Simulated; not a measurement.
## Strain and the gap of HgS (P3_221)

HgS (started from an entry of an open crystallographic database), relaxed with r2SCAN+rVV10. The symmetry is P3_221 (No. 154, trigonal); conventional cell a = 4.161 Å, c = 9.533 Å, 23.82 Å³ an atom. Hg has 2 S at 2.39 Å; S has 2 Hg at 2.39 Å.

The axes x, y and z are those of this cell:
```
Hg S
1.0
     4.16105    0.00000    0.00000
    -2.08052    3.60357    0.00000
     0.00000    0.00000    9.53291
Hg S
3 3
Direct
  0.72286 0.00000 0.66667
  0.00000 0.72286 0.33333
  0.27714 0.27714 0.00000
  0.49246 0.00000 0.16667
  0.00000 0.49246 0.83333
  0.50754 0.50754 0.50000
```

Unstrained: r2SCAN gives an indirect gap of 1.661 eV, from k = (-0.083, 0, 3/8) to Γ; the least direct gap is 1.704 eV at Γ. With HSE06 the valence top lies at k = (-0.083, 0, 3/8) and the conduction bottom at Γ, 2.210 eV higher; the smallest vertical gap, at Γ, is 2.263 eV. Meshes: r2SCAN 12×12×4, HSE06 6×6×2. Strains are changes of length per length. After each strain the atoms were relaxed again with r2SCAN+rVV10 within the symmetry that the strain leaves, so tilts or polar shifts that break it weren't tested; points keep the names that they have in the unstrained zone. (Simulation; spin polarisation is off.)

Changes of the least gap in eV (an overlap counts as a negative gap):
```
                           strain  volume change (%)  space group  r2SCAN   HSE06
isotropic +3.54 % on every length              +11.0       P3_221  +0.340  +0.415
isotropic -0.81 % on every length               -2.4       P3_221  -0.092  -0.110
```

Isotropic +3.54 % on every length. HSE06: the gap goes from 2.210 to 2.625 eV (+0.415 eV); the edges go from (-0.083, 0, 3/8) → Γ to Γ–A (0.61) → Γ.

Isotropic -0.81 % on every length. HSE06: the gap goes from 2.210 to 2.100 eV (-0.110 eV). For HSE06, dE_g/d ln V = 4.5 eV over this step.

Spin-orbit coupling is left out; in compounds of Pb, Bi, Tl or Hg it can lower a gap by up to about 1 eV, split its edges or invert the bands.

Where an edge lies off the special points, it is a point of the mesh or the k point where a search put PBE's edge or least direct gap, reused for the other functionals, whose own edges may lie a little apart.

Coordinates of k points refer to the reciprocal vectors of the primitive cell of the runs.

The meshes of the hybrids are coarse, so their gaps aren't converged to the digits shown.

Wall time of the runs with 6 atoms in the input: r2SCAN single point (3 runs), 32 to 38 s each; HSE06 single point (3 runs), 3.9 to 4.9 min each. They ran on 4 threads of Intel Xeon at 2.5 GHz (Skylake/Cascade Lake). Launch command: `dft run input.yaml --threads 4 --pin off --max-ram 4608MiB --backend cpu --events-out ev --progress --plain --runs-dir out`. This isn't a like-for-like benchmark. The hosts were shared, and the program was a development build.
